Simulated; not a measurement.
## How much do the gradients of Sb2S3 depend on the method?

Cell: a structure deposited in the COD, its atoms then relaxed with PBE in this cell.

Space group Pnma (No. 62); a = 11.3110, b = 3.8389, c = 11.2230 Å.

```
site  Wyckoff  site symmetry       x       y       z
 Sb1       4c            .m.  0.4734  0.2500  0.3251
 Sb5       4c            .m.  0.3491  0.7500  0.0343
  S9       4c            .m.  0.2911  0.2500  0.1907
 S13       4c            .m.  0.5505  0.7500  0.1244
 S17       4c            .m.  0.3755  0.7500  0.4403
```

One atom of each set is listed.

First run. Computed with an electronic-structure code: DFT, PBE, plane waves and PAW, scalar-relativistic, 420 eV cutoff, Γ-centred 3×7×3 k-points, Fermi–Dirac smearing 0.02 eV.

```csv
site,V_zz (10²¹ V/m²),η
Sb1,-14.27,0.41
Sb5,-17.11,0.03
S9,4.75,0.79
S13,6.26,0.84
S17,-13.00,0.33
```

Second run. The same atoms and settings, except that the functional is r2SCAN and the cutoff is 500 eV.

(1) Given the first result, estimate the second.

Results:

(1) 

```tsv
site	V_zz	η	change of V_zz
Sb1	-15.79	0.41	-1.52
Sb5	-18.87	0.04	-1.76
S9	4.85	0.84	+0.10
S13	6.70	0.77	+0.44
S17	-13.29	0.34	-0.29
```

The largest change of V_zz is on Sb5, from -17.11 to -18.87. In per cent, |V_zz| changes by +10 to +11 on Sb, +2 to +7 on S (all sites that start above 0.5).

Without spin–orbit coupling (the program notes it for Sb) the gradients can shift by some per cent, and by up to a factor of two, as the program warns. With these PAW files V_zz is typically within 2 to 3 % of all-electron values, but misses above 10 % occur on Sb.
For the second run: The largest force is 0.3 eV/Å, so the atoms aren't at the calculated equilibrium and relaxing them would move these values.

Of two timed runs behind this (inputs of 20 atoms), the shorter took 2.5 min of wall time and the longer 2.9 min, on one thread of Arm Neoverse V2. Launch command: `dft run input.yaml --threads 1 --pin off --max-ram 3072MiB --backend cpu --events-out ev --progress --plain --runs-dir out`. The hosts were shared, and the program was a development build.
